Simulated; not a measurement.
Runs of the program on MnRh. The structure is cubic, space group Pm-3m (No. 221). Conventional cell: a = 3.044 Å, b = 3.044 Å, c = 3.044 Å, α = 90.00°, β = 90.00°, γ = 90.00°. Around Rh (site symmetry m-3m) lie 8 Mn at 2.64 Å. Mn (site symmetry m-3m) is surrounded by 8 Rh at 2.64 Å.

```tsv
task	level	spin	U	cell	k mesh	cutoff (eV)	smearing	hubbard projectors	double counting	mesh quality	gap on the mesh (eV)	pressure (GPa)	moment (μB)	V0 of scaled cells (Å³/atom)	B0 (GPa)
single point	PBEsol	collinear, ferromagnetic start	-	as given	9 × 9 × 9	420	fermi-dirac 0.05 eV	-	-	not flagged	none	-10.2	4.08	-	-
projected density of states	HSE06	collinear, ferromagnetic start	-	as given	5 × 5 × 5	420	fermi-dirac 0.05 eV	-	-	coarse	none	-	4.01	-	-
density of states	r2SCAN+U	collinear, antiferromagnetic start	Mn d U = 6 eV, Rh d U = 2 eV	atoms moved at random, drawn with an rms of 0.05 Å	9 × 9 × 9	500	methfessel-paxton 0.1 eV	ortho-atomic (the default)	fll (the default)	not flagged	none	16.1	(b)	-	-
projected density of states	r2SCAN0	collinear, ferromagnetic start	-	as given	5 × 5 × 5	500	fermi-dirac 0.05 eV	-	-	coarse	none	-	4.00	-	-
projected density of states	LDA	collinear, ferromagnetic start	-	as given	5 × 5 × 5	420	fermi-dirac 0.05 eV	-	-	coarse	none	-17.1	3.98	-	-
equation of state	PBEsol	collinear, ferromagnetic start	-	as given	9 × 9 × 9	420	fermi-dirac 0.05 eV	-	-	not flagged	-	-	-	(a)	207
single point	PBEsol	collinear, ferromagnetic start	-	as given	9 × 9 × 9	420	gaussian 0.05 eV	-	-	not flagged	none	-10.2	4.09	-	-
equation of state	r2SCAN	collinear, ferromagnetic start	-	as given	9 × 9 × 9	500	fermi-dirac 0.05 eV	-	-	not flagged	-	-	-	13.80	188
```

Alike in all rows: potentials or basis built-in PAW.

**Question.** Fill in the values left out.

**Answer.** (a) 13.33; (b) 4.98.

Caveats: some runs use coarse meshes; the PAW data sets come from PBE, with cores solved anew for the run's functional, which leaves a small shift of forces and pressure; the magnetic or orbital state may not be the lowest (some runs); the U is typed as a test and isn't derived for this compound (some runs).

A k mesh can miss the band edges, and the runs leave out spin-orbit coupling on Rh.

A gap of «none» marks a metal or a gap under the smearing width.

Not every run made on this cell is shown here.

Run times: 8 timed runs behind this (inputs of 2 atoms) took 2 s to 3.1 min of wall time each (median 24 s), on 1 to 2 threads of Arm Neoverse V2 or Intel Xeon at 2.3 GHz. Among them: PBEsol single point (2 runs), 2.7 to 3 s each on 1 to 2 threads; PBEsol equation of state, 22 s on one thread; r2SCAN equation of state, 68 s on one thread. Launch command of the longest: `dft run input.yaml --threads 2 --pin off --max-ram 5632MiB --backend cpu --events-out ev --progress --plain --runs-dir out`. This isn't a like-for-like benchmark. The hosts were shared with other jobs. The program was a development build.
